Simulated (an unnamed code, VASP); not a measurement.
**CdI2: VASP and the unnamed code over several settings**

```
CELL_PARAMETERS angstrom
4.24400 0.00000 0.00000
-2.12200 3.67541 0.00000
0.00000 0.00000 6.85900
ATOMIC_POSITIONS crystal
I 0.66667 0.33333 0.75080
I 0.33333 0.66667 0.24920
Cd 0.00000 0.00000 0.00000
```

Single points on this cell with VASP 6.6.1 and the unnamed code. Each row is one pair of runs. Alike in all rows: spin: off; k mesh: 7 × 7 × 4; the unnamed code's potentials, cutoff: unnamed-code PAW, 420 eV.

| level | smearing | VASP's potentials, cutoff | gap on the k mesh at the Fermi level (eV), VASP | gap on the k mesh at the Fermi level (eV), the unnamed code | least direct gap on the mesh (eV), VASP | least direct gap on the mesh (eV), the unnamed code | pressure (GPa), VASP | pressure (GPa), the unnamed code |
| --- | --- | --- | --- | --- | --- | --- | --- | --- |
| PBE | fermi-dirac, width 0.05 eV | VASP PAW PBE potentials, release 64 (I, Cd), 520 eV | 2.41 | 2.42 | 2.61 | 2.63 | 2.0 | 1.9 |
| PBE | gaussian, width 0.05 eV | VASP PAW PBE potentials, release 54 (I, Cd), 520 eV | 2.41 | 2.42 | 2.61 | 2.63 | 2.0 | 1.9 |
| PBEsol | gaussian, width 0.05 eV | VASP PAW PBE potentials, release 54 (I, Cd), 520 eV | 2.33 | ? | 2.50 | ? | -0.3 | ? |
| PBEsol | fermi-dirac, width 0.05 eV | VASP PAW PBE potentials, release 64 (I, Cd), 520 eV | 2.33 | 2.34 | 2.50 | 2.51 | -0.3 | -0.4 |

Question: Fill in what the unnamed code gave in row 3.

Answer: gap on the k mesh at the Fermi level (eV): 2.34; least direct gap on the mesh (eV): 2.51; pressure (GPa): -0.4.

Caveats: spin-orbit coupling is left out, which moves the levels of the heavy elements (some rows); this functional lacks dispersion, which binds the layers, so the pressure and a relaxed spacing across them are unreliable (some rows); an odd mesh through Γ misses points on the zone boundary, where band edges often lie (VASP); the PAW data sets were made with another functional, which shifts forces and pressure a little (VASP); odd divisions of the mesh miss points on the zone boundary, where band edges often lie, so the gap on the mesh can be too wide (unnamed code); the PAW data sets come from PBE, with cores solved anew for the run's functional, which leaves a small shift of forces and pressure (unnamed code).

Wall times: PBE single point in the unnamed code (2 runs), 1.5 to 3.2 s each on 2 threads; PBEsol single point in the unnamed code (2 runs), 1.4 to 3.5 s each on 2 threads. They ran on various Arm Neoverse and Intel Xeon processors. The times give a sense of scale, and aren't a controlled comparison. The hosts were shared, and the unnamed code was a development build.
